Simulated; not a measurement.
## InCuSnS4, one structure, two calculations

Cell: a Materials Project structure (computed, not necessarily an observed phase), taken as it stands.

Space group Imma (No. 74); a = 7.4952, b = 7.4966, c = 10.5610 Å.

```
site  Wyckoff  site symmetry       x       y       z
  In       4b          2/m..  0.5000  0.0000  0.0000
  Cu       4e            mm2  0.5000  0.7500  0.3784
  Sn       4c          .2/m.  0.7500  0.2500  0.2500
  S7       8h            m..  0.0000  0.0046  0.2484
  S9       8i            .m.  0.2461  0.2500  0.4940
```

One atom of each set is listed; the run and its k-mesh use a cell of 14 atoms with edges of 7.48, 7.48, 7.48 Å.

First run. Method: Kohn–Sham DFT, PBE, plane waves and PAW, scalar-relativistic, 420 eV cutoff, Γ-centred 5×5×5 k-points, Fermi–Dirac smearing 0.02 eV.

```json
{"site": "In", "V_zz (10²¹ V/m²)": "2.22", "η": "0.18"}
{"site": "Cu", "V_zz (10²¹ V/m²)": "1.31", "η": "0.78"}
{"site": "Sn", "V_zz (10²¹ V/m²)": "-3.87", "η": "0.36"}
{"site": "S7", "V_zz (10²¹ V/m²)": "-4.49", "η": "0.07"}
{"site": "S9", "V_zz (10²¹ V/m²)": "5.04", "η": "0.47"}
```

Second run. The same atoms and settings, except that the functional is r2SCAN and the cutoff is 500 eV.

**Question.** What does the second run give?

**Answer.** 

```tsv
site	V_zz	η	change of V_zz
In	2.26	0.09	+0.04
Cu	1.41	0.80	+0.10
Sn	-3.98	0.32	-0.11
S7	-4.62	0.16	-0.13
S9	5.23	0.38	+0.19
```

The largest change of V_zz is on S9, from 5.04 to 5.23. The whole tensor moves most on S7, by 0.39 along its most changed direction. In per cent, |V_zz| changes by +2 on In, +7 on Cu, +3 on Sn, +3 to +4 on S (all sites that start above 0.5). Isomer shifts (Sn against SnO₂, from the density at the nucleus and a line fitted to measured compounds for each functional; the lines scatter by about 0.1 mm/s, so smaller changes between functionals mean little): Sn 1.34 → 1.33 mm/s.

Without spin–orbit coupling (the program notes it for In and Sn) the gradients can shift by some per cent, and by up to a factor of two, as the program warns.
For the first run: With a gap of 0.4 eV on this mesh, the gradients can still move by some per cent as the k-mesh gets denser.
For the second run: With these PAW files V_zz is typically within 2 to 3 % of all-electron values, but misses above 10 % occur on Sn.

Cost: of two timed runs behind this (inputs of 14 atoms), the shorter took 76 s of wall time and the longer 2.5 min, on one thread of AMD EPYC 7R13 (Zen 3). Launch command: `dft run input.yaml --threads 1 --pin off --max-ram 2560MiB --backend cpu --events-out ev --progress --plain --runs-dir out`. The hosts were shared, and the program was a development build.
